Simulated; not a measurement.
**AgI: response to strain**

Aim: deform AgI (zz strain of +2 %) and compute stress, forces and field gradients with LAPW, PAW and all-electron datasets made for the crystal.

Computed with an electronic-structure code (DFT LDA, scalar-relativistic, unless a step's input says otherwise).

## Step 1: The structure to begin with

Symmetry: P4/nmm, No. 129, tetragonal system. The conventional cell has a = 4.580 Å, b = 4.580 Å, c = 6.000 Å, α = 90.00°, β = 90.00°, γ = 90.00°. Ag (site symmetry -4m2) has 4 I at 2.91 Å and 4 Ag at 3.24 Å in its first shell of neighbours. Around I (site symmetry 4mm) lie 4 Ag at 2.91 Å.

As a file:

```cif
data_structure
_symmetry_space_group_name_H-M 'P4/nmm:1'
_symmetry_Int_Tables_number 129
_cell_length_a 4.5800
_cell_length_b 4.5800
_cell_length_c 6.0000
_cell_angle_alpha 90.000
_cell_angle_beta 90.000
_cell_angle_gamma 90.000
_cell_volume 125.86
loop_
_atom_site_label
_atom_site_type_symbol
_atom_site_symmetry_multiplicity
_atom_site_Wyckoff_symbol
_atom_site_fract_x
_atom_site_fract_y
_atom_site_fract_z
_atom_site_occupancy
Ag1 Ag 2 a 0.00000 0.00000 0.00000 1
I1 I 2 c 0.50000 0.00000 0.30000 1
```

The file gives the conventional cell by its symmetry; the runs use the cell typed in the input.

Atoms are numbered in the order of the input: Ag1, Ag2, I3, I4.

## Step 2: The deformed structure

Space group P4/nmm before, P4/nmm after.

## Step 3: All-electron LAPW

File input.yaml:

```yaml
crystal:
  lattice:
    - [4.58, 0.0, 0.0]
    - [0.0, 4.58, 0.0]
    - [0.0, 0.0, 6.12]
  atoms:
    - { symbol: Ag, position: [0.0, 0.0, 0.0] }
    - { symbol: Ag, position: [0.5, 0.5, 0.0] }
    - { symbol: I, position: [0.5, 0.0, 0.3] }
    - { symbol: I, position: [0.0, 0.5, 0.7] }
kpoints:
  mp_grid: { grid: [6, 6, 5] }
  band_path:
    path:
      - [0.0, 0.0, 0.0]
      - [0.0, 0.5, 0.0]
      - [0.5, 0.5, 0.0]
      - [0.0, 0.0, 0.0]
      - [0.0, 0.0, 0.5]
      - [0.0, 0.5, 0.5]
      - [0.5, 0.5, 0.5]
      - [0.0, 0.0, 0.5]
      - [0.0, 0.5, 0.0]
    npoints: 5
scf:
  occupations: { method: fermi_dirac, width: 0.02 }
hamiltonian:
  xc: lda
  pseudopotentials: { kind: all_electron, lapw: { basis_error: 0.001 } }
output:
  forces: true
  stress: true
  eigenvalues: true
```

On the command line:

```console
dft run input.yaml --threads 1 --pin off --max-ram 4096MiB --backend cpu --events-out ev --progress --plain --runs-dir out
```

The log of the run, shortened:

```text
LAPW: plane waves up to 7.654 Å⁻¹, error target 1.0e-3 eV per atom; small_component_spin mean_spin; Ag in spheres of 1.491 Å, 19 of its electrons in bands, Dirac shells []; I in spheres of 1.444 Å, 25 of its electrons in bands, Dirac shells []
[...]
Pseudopotentials: kind: all_electron
Pseudopotential: Ag, LAPW, valence charge 19, Koelling and Harmon's equation, gaussian nucleus
Pseudopotential: I, LAPW, valence charge 25, Koelling and Harmon's equation, gaussian nucleus
Functional definition: SPW92
[...]
Crystal: 4 atoms, lattice volume = 128.376 Å³
Basis set: ecut = 223.20769098012178 eV, 991 PW (Γ), exchange–correlation at level 2
Bands: 53, of which v1, the nominal top of the filled ones, is band 44 counted from 1 (43 counted from 0)
Symmetry: 16 space group operations
Space group: P4/nmm (ITA 129), of the structure as read, at distance tolerance 5.0e-5 Å
k-points: 30 of 180
[...]
SCF iter   1: F=—  HF=-676018.700784 eV  |F-HF|=—  |Δ(HF+E_count)|=         —  Δρ=1.02e-2  dr2=2.41e-1  ethr=2.71e-4  ⟨swp⟩=3.0  Hψ=10469  notcnv=0
[...]
the basis was enlarged: its passes take 63.0 KiB over the memory plan, 1 of 1 planned eigensolver slots
[...]
SCF iter   9: F=-676018.455753 eV  HF=-676018.455753 eV  |F-HF|=3.57e-8  |Δ(HF+E_count)|=   9.80e-8  Δρ=3.84e-6  dr2=4.10e-8  ethr=2.69e-10  ⟨swp⟩=2.6  Hψ=4646  notcnv=0
[...]
NSCF: frozen V_eff on 41 k-points
SCF converged after 9 iterations
Free energy (F): -676018.455753 eV
[...]
E sigma→0 (E₀):  -676018.455753 eV
Fermi energy:    9.112785 eV
[...]
--- Forces (eV/Å), atoms counted from 1 ---
  atom   1  Ag    -0.00000000     0.00000000     0.00000000
  atom   2  Ag     0.00000000     0.00000000    -0.00000000
  atom   3  I      0.00000000     0.00000000    -0.81384793
  atom   4  I     -0.00000000     0.00000000     0.81384793
[...]
--- Stress (GPa, compression-positive) ---
       -4.722866       0.000000      -0.000000
        0.000000      -4.722866       0.000000
       -0.000000       0.000000      -4.262992
  P = ⅓ Tr σ = -4.5696 GPa (-45.696 kbar)
--- Band table (eV; the first three rows and the last of 30) ---
[...]
```

Wall time 54 s (1 thread of Arm Neoverse V1, shared host); peak memory 0.48 GiB.

Result: pressure -4.57 GPa; gap 1.06 eV, direct at Γ; largest force 0.814 eV/Å.

## Step 4: PAW on the default files

File input.yaml:

```yaml
crystal:
  lattice:
    - [4.58, 0.0, 0.0]
    - [0.0, 4.58, 0.0]
    - [0.0, 0.0, 6.12]
  atoms:
    - { symbol: Ag, position: [0.0, 0.0, 0.0] }
    - { symbol: Ag, position: [0.5, 0.5, 0.0] }
    - { symbol: I, position: [0.5, 0.0, 0.3] }
    - { symbol: I, position: [0.0, 0.5, 0.7] }
kpoints:
  mp_grid: { grid: [6, 6, 5] }
scf:
  occupations: { method: fermi_dirac, width: 0.02 }
hamiltonian:
  xc: lda
  pseudopotentials: { kind: paw }
output:
  forces: true
  stress: true
  eigenvalues: true
  efg: { contact_densities: true }
```

On the command line:

```console
dft run input.yaml --threads 1 --pin off --max-ram 4096MiB --backend cpu --events-out ev --progress --plain --runs-dir out
```

The log of the run:

```text
Ag, I: output.efg is read without spin–orbit coupling, which moves field gradients at and beside such atoms by some per cent and up to a factor of two; PAW files take it under magnetization.noncollinear and magnetization.spin_orbit
Engine: dft
Pseudopotentials: kind: paw
Pseudopotential: Ag, paw, valence charge 19, recommended cutoff 420 eV (normal)
Pseudopotential: I, paw, valence charge 17, recommended cutoff 420 eV (normal)
[... 1 set-up line as earlier in the session ...]
  exchange = slater_x
  correlation = pw_c
Crystal: 4 atoms, lattice volume = 128.376 Å³
Basis set: ecut = 420 eV, 2517 PW (Γ)
Bands: 44, of which v1, the nominal top of the filled ones, is band 36 counted from 1 (35 counted from 0)
[... 2 set-up lines as earlier in the session ...]
k-points: 30 of 180
Non-local potential: Ag, projectors of the file, l = 0: 3, l = 1: 2, l = 2: 2, l = 3: 1
Non-local potential: I, projectors of the file, l = 0: 2, l = 1: 2, l = 2: 2, l = 3: 2
PAW form: soft (Blöchl's): semilocal exchange-correlation on the pseudo side does not see the compensation charge
PAW frozen core: Ag, regenerated for the run's functional, and the local potential with it (the file was generated under x = pbe(κ = 0.804, μ = 0.2195149727645171), c = pbe(β = 0.06672455060314922))
PAW frozen core: I, regenerated for the run's functional, and the local potential with it (the file was generated under x = pbe(κ = 0.804, μ = 0.2195149727645171), c = pbe(β = 0.06672455060314922))
PAW one-centre angular grid: Ag, 590 points (default); XC on 64 Gauss nodes
PAW one-centre angular grid: I, 590 points (default); XC on 64 Gauss nodes
Initial density: superposition of atomic densities (neutral atoms: chi_scale 0, normalization atom), corrected by the library's trained network
Initial wavefunctions: pseudopotential atomic-orbital guess
Functional: x = slater, c = lda
SCF iter   1: F=—  HF=-29628.394955 eV  |F-HF|=—  |Δ(HF+E_count)|=         —  Δρ=7.37e-3  dr2=5.57e-2  ethr=1.77e-3  ⟨swp⟩=7.9  Hψ=5715  notcnv=0  defer=5
preconditioner: auto → Resta (q_TF=auto, 2.478 Å⁻¹)  ε∞=5.3  [insulator: Δε(μ)=0.999 eV  Ē_g=9.444 eV  σ=0.020 eV  W_gap=1.00  n_scr=36 (ndim 8)  ℏωp=19.7 eV  f_vac=0.152  D(μ)=0.00/eV (n_scr^D=0)  ε∞_Penn≈5.3]
SCF iter   2: F=—  HF=-29628.379986 eV  |F-HF|=—  |Δ(HF+E_count)|=   1.50e-2  Δρ=2.80e-3  dr2=7.82e-3  ethr=7.74e-5  ⟨swp⟩=2.1  Hψ=2192  notcnv=0  defer=85
SCF iter   3: F=—  HF=-29628.378320 eV  |F-HF|=—  |Δ(HF+E_count)|=   1.67e-3  Δρ=1.19e-3  dr2=1.52e-3  ethr=1.09e-5  ⟨swp⟩=2.0  Hψ=1414  notcnv=0  defer=55
automatic band count: iteration 3 solves 43 bands in place of 44: the levels show a gap, and the empty bands left out lie too high to hold charge; the band table lists the bands solved (type scf.n_extra_bands for more)
SCF iter   4: F=—  HF=-29628.378080 eV  |F-HF|=—  |Δ(HF+E_count)|=   2.41e-4  Δρ=2.10e-4  dr2=7.92e-5  ethr=2.12e-6  ⟨swp⟩=2.0  Hψ=1672  notcnv=0  defer=55
SCF iter   5: F=—  HF=-29628.378106 eV  |F-HF|=—  |Δ(HF+E_count)|=   2.59e-5  Δρ=6.25e-5  dr2=9.53e-6  ethr=1.10e-7  ⟨swp⟩=1.5  Hψ=1406  notcnv=0  defer=55
SCF iter   6: F=—  HF=-29628.378109 eV  |F-HF|=—  |Δ(HF+E_count)|=   3.06e-6  Δρ=1.74e-5  dr2=6.52e-7  ethr=1.32e-8  ⟨swp⟩=2.3  Hψ=1717  notcnv=0  defer=55
SCF iter   7: F=-29628.378109 eV  HF=-29628.378109 eV  |F-HF|=1.48e-8  |Δ(HF+E_count)|=   3.91e-7  Δρ=4.51e-6  dr2=4.03e-8  ethr=1.39e-10  ⟨swp⟩=10.7  Hψ=5816  notcnv=0
SCF 1 converged in 7 iterations: F = -29628.378109 eV  dr2 = 4.03e-8
SCF converged after 7 iterations
Free energy (F): -29628.378109 eV
Harris-Foulkes:  -29628.378109 eV  (|F-HF|=1.48e-8)
Internal energy: -29628.378109 eV  (E = F + TS)
E sigma→0 (E₀):  -29628.378109 eV
Fermi energy:    7.718565 eV
--- Per-component energies (eV) ---
  E_band       = -1523.259649
  E_kinetic    = 1432.955764
  E_local      = -11022.716503  (includes V_loc(G=0)·N_el)
  E_nonlocal   = 6.049497
  E_hartree    = 5226.470475
  E_xc         = -617.796945
  E_vxc        = -721.097103  (∫ρ·V_xc dr)
  E_paw        = -16864.300821  (= ΣΔE_a)
  E_vpaw       = -1671.392713  (= ΣTr[D̂ρ^β])
  E_aug_tail   = 0.000657  (compensation charges beyond the density's cutoff)
  E_ewald      = -7792.052279
  E_core_change = 3.012045  (= ΣΔE_core)
  E_smearing   = -0.000000  (= −TS)
  E_closure    = 0.000000  (closes the sum)
  Σ components = -29628.378109   (vs F -29628.378109, Δ=0.00e0)
--- Forces (eV/Å), atoms counted from 1 ---
  atom   1  Ag    -0.00000000     0.00000000     0.00000000
  atom   2  Ag     0.00000000     0.00000000    -0.00000000
  atom   3  I     -0.00000000     0.00000000    -0.81525084
  atom   4  I      0.00000000     0.00000000     0.81525084
  max |Σ_I F_I| component: 0.00e0 eV/Å
--- Stress (GPa, compression-positive) ---
       -4.727554       0.000000      -0.000000
        0.000000      -4.727554       0.000000
       -0.000000       0.000000      -4.273289
  P = ⅓ Tr σ = -4.5761 GPa (-45.761 kbar)
--- PAW observables at the nuclei: V_zz in 10²¹ V/m², potentials from the cell's mean, atoms counted from 1 ---
  atom   1  Ag V_zz =    -0.769174   η = 0.0000   by run symmetry: allowed
            electrostatic potential = -7474.396483 V   contact ρ = 944506.648540 e/Å³
  atom   2  Ag V_zz =    -0.769174   η = 0.0000   by run symmetry: allowed
            electrostatic potential = -7474.396483 V   contact ρ = 944506.648540 e/Å³
  atom   3  I  V_zz =   +12.890714   η = 0.0000   by run symmetry: allowed
            electrostatic potential = -8888.185653 V   contact ρ = 1597667.340097 e/Å³
  atom   4  I  V_zz =   +12.890714   η = 0.0000   by run symmetry: allowed
            electrostatic potential = -8888.185653 V   contact ρ = 1597667.340097 e/Å³
--- Band table (eV; the first three rows and the last of 30) ---
  k-point 0: bands = ["-83.2373", "-83.2353", "-46.8282", "-46.8282", "-46.8084", "-46.8084", "-46.8015", "-46.7980", "-37.4149", "-37.4146", "-37.4058", "-37.4058", "-37.4051", "-37.4051", "-37.3732", "-37.3728", "-37.3717", "-37.3711", "-5.5436", "-4.9550", "2.5090", "3.0864", "3.1662", "3.1662", "3.3197", "3.8406", "3.8406", "4.3352", "4.5159", "4.5737", "4.9870", "5.3703", "5.3703", "6.4090", "7.1795", "7.1795", "8.2433", "10.5219", "11.2108", "12.3528", "12.3528", "13.3371", "15.8607"]
  k-point 1: bands = ["-83.2373", "-83.2353", "-46.8282", "-46.8282", "-46.8084", "-46.8084", "-46.8015", "-46.7980", "-37.4149", "-37.4146", "-37.4058", "-37.4058", "-37.4051", "-37.4051", "-37.3731", "-37.3728", "-37.3717", "-37.3711", "-5.4980", "-5.0067", "2.5428", "3.0242", "3.1124", "3.1124", "3.3199", "3.8873", "3.8873", "4.3425", "4.5214", "4.5737", "4.9870", "5.5019", "5.5019", "6.2095", "6.9916", "6.9916", "8.8013", "10.6237", "11.2749", "12.5302", "12.5302", "12.7411", "15.1272"]
  k-point 2: bands = ["-83.2373", "-83.2353", "-46.8282", "-46.8282", "-46.8084", "-46.8084", "-46.8015", "-46.7980", "-37.4149", "-37.4146", "-37.4058", "-37.4058", "-37.4051", "-37.4051", "-37.3731", "-37.3729", "-37.3717", "-37.3711", "-5.3912", "-5.1235", "2.6428", "2.8791", "3.0401", "3.0401", "3.3202", "3.9452", "3.9452", "4.3544", "4.5133", "4.5736", "4.9870", "5.8283", "5.8283", "6.0225", "6.5826", "6.5826", "9.8809", "10.8862", "11.1568", "11.9687", "12.8695", "12.8695", "13.9300"]
  k-point 29: bands = ["-83.2363", "-83.2363", "-46.8300", "-46.8300", "-46.8068", "-46.8068", "-46.7997", "-46.7997", "-37.4146", "-37.4146", "-37.4059", "-37.4059", "-37.4052", "-37.4052", "-37.3727", "-37.3727", "-37.3715", "-37.3715", "-5.0558", "-5.0558", "2.9230", "2.9230", "3.5707", "3.5707", "3.5876", "3.5876", "3.8585", "3.8585", "4.3824", "4.3824", "4.7542", "4.7542", "4.9983", "4.9983", "5.6073", "5.6073", "11.3509", "11.3509", "11.7830", "11.7830", "14.5372", "14.5372", "14.6690"]
```

It took 9.8 s on 1 thread of Arm Neoverse V1, shared host; peak memory 0.46 GiB.

In short: pressure -4.58 GPa; gap on the k mesh 1.06 eV; largest force 0.815 eV/Å; Vzz Ag1 -0.77 (η = 0.00), I3 12.89 (η = 0.00) (10²¹ V/m²).

(Part 1 of 2 ends here.)
